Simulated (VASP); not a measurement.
A run of VASP 6.6.1 is set up as follows.

Contents of INCAR:

```
  PREC = Accurate
  ENCUT = 900
  EDIFF = 1E-8
  ISMEAR = 0
  SIGMA = 0.05
  LREAL = F
  LASPH = T
  NELM = 100
  ALGO = Normal
  ISIF = 2
  LWAVE = F
  LCHARG = F
  GGA = PS
  NBANDS = 35
  ADDGRID = F
```

KPOINTS

```
Automatic mesh
0
Gamma
  7 7 7
```

File POSCAR:

```
Si2N2O
1.0
    4.4345000000     -2.7465000000      0.0000000000
    4.4345000000      2.7465000000      0.0000000000
    0.0000000000      0.0000000000      4.8490000000
Si O N
4 2 4
Direct
    0.0278000000      0.3338000000      0.2310000000
    0.9722000000      0.6662000000      0.7310000000
    0.6662000000      0.9722000000      0.2310000000
    0.3338000000      0.0278000000      0.7310000000
    0.7875000000      0.2125000000      0.2700000000
    0.2125000000      0.7875000000      0.7700000000
    0.0913000000      0.3441000000      0.8760000000
    0.9087000000      0.6559000000      0.3760000000
    0.6559000000      0.9087000000      0.8760000000
    0.3441000000      0.0913000000      0.3760000000
```

Potentials or basis: VASP PAW PBE potentials, release 64 (Si, O, N).

Run with:

```console
$ cat potpaw_PBE.64/Si/POTCAR potpaw_PBE.64/O/POTCAR potpaw_PBE.64/N/POTCAR > POTCAR
$ mpirun -np 1 vasp_std > vasp.out
```

Problem. What does it give for the largest force?

Solution. 2.244 eV/Å.

Problem. Estimate the pressure.

Solution. 3.7 GPa.

Problem. Predict the band gap on the k mesh.

Solution. 5.10 eV, direct.

Forces on the atoms (eV/Å):
```
Si  -1.700 -0.755 -1.256
Si   1.700  0.755 -1.256
Si   1.700 -0.755 -1.256
Si  -1.700  0.755 -1.256
O    0.000 -0.110  0.136
O    0.000  0.110  0.136
N   -0.539 -0.748  1.188
N    0.539  0.748  1.188
N    0.539 -0.748  1.188
N   -0.539  0.748  1.188
```

Caveat: the PAW data sets were made with another functional, which shifts forces and pressure a little; an odd mesh through Γ misses points on the zone boundary, where band edges often lie. Expect the measured gap to be larger: semilocal functionals such as PBEsol lack the derivative discontinuity.

Timing: the PBEsol single point behind this (10 atoms in its input) took 10 min of wall time on one MPI rank of AMD EPYC 9R45 (Zen 5). The host was shared, so the time is rough.
